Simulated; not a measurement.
## Structures of PbI2: which is lowest?

Plane-wave DFT with scalar-relativistic PAW potentials, cutoff 420 eV, Γ-centred meshes chosen by cell and gap, Gaussian smearing with energies taken to zero width. Every cell was relaxed (cell and atoms) in a run of its own, within the symmetry of its start. Functional: PBE+D3(BJ).

Relaxed structures (starts from databases or built by putting these elements on another compound's sites):
A. P-3m1, 3 atoms in the computed cell, a = 4.556 Å, c = 6.985 Å; sites (symmetry × multiplicity) Pb -3m. × 1, I 3m. × 2; start: database
B. R-3m, 3 atoms in the computed cell, a = 4.556 Å, c = 21.151 Å; sites (symmetry × multiplicity) Pb -3m × 3, I 3m × 6; start: database

Task: Rank them by energy. Could pressure change the order?

Result:
```tsv
structure	group	E − E(lowest) (meV/atom)	V (Å³/atom)	gap on mesh (eV)
A	P-3m1	0.0	41.85	2.19
B	R-3m	2.0	42.24	2.24
```

A is lowest, 2 meV/atom under B. The lowest is also the densest of these, so pressure wouldn't bring one of the others in at first order. Other structures may lie lower than all of these, and vibrations aren't counted.

Spin-orbit coupling is left out, which matters for the bands of heavy elements. An odd mesh misses points on the zone edge, so a gap read on it can be too wide. For Tl, Pb and Bi spin-orbit coupling shifts energies too.

Of two timed runs behind this (PBE+D3(BJ) cell relaxation; inputs of 3 atoms), the shorter took 44 s of wall time and the longer 2.9 min, on one thread of Arm Neoverse V2 (where recorded). Some hosts were shared, so the times are rough. The program was a development build.
